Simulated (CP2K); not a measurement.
**V under changes of volume**

One of the cells (13.891 Å³/atom); the others are scaled copies at fixed shape and fractional positions:

```xyz
1
Lattice="2.6229 0.0000 0.0000 -0.8743 2.4729 0.0000 -0.8743 -1.2365 2.1416" Properties=species:S:1:pos:R:3 pbc="T T T"
V     0.0000    0.0000    0.0000
```

* Program: CP2K 2026.2
* Functional: PBE
* Potentials or basis: POTENTIAL_UZH V GTH-PBE-q13; TZVP-MOLOPT-PBE-GTH basis
* Density cutoff: 6123 eV
* k mesh: 12 × 12 × 12
* Occupations: fermi-dirac, width 0.05 eV
* Spin: collinear spin, ferromagnetic start
* Starting moments: [2.0] μB

```csv
volume (Å³/atom),energy over the lowest point (meV/atom),pressure (GPa)
13.058,8.47,6.5
13.336,0.92,2.5
13.613,0.00,-1.2
13.891,5.17,-4.6
14.169,15.93,-7.7
14.447,?,?
14.725,52.34,-13.0
```

Q: What does the run at 14.447 Å³/atom give?

A: Energy over the lowest point 31.80 meV/atom; pressure -10.5 GPa.

Worked out: A Birch-Murnaghan fit of order 3 (a polynomial in V^(-2/3)) to the other rows has its minimum at 13.51 Å³/atom with B0 = V·E''(V) = 176 GPa and B' = 3.3. It gives 31.79 meV/atom at 14.447 Å³/atom, against the run's 31.80, and -dE/dV = -10.5 GPa, against -10.5.

Energies are extrapolated to zero smearing.

Caveats: the basis of atomic orbitals isn't converged, which shifts pressures, moduli and gaps.

Run times: 7 timed runs behind this (PBE single point) took 2.8 to 6.2 min of wall time each (median 3.3 min), on one thread of Arm Neoverse V1. Launch command: `OMP_NUM_THREADS=1 cp2k.psmp -i v_eos.inp -o v_eos.out`. The hosts were shared, so the times are rough.
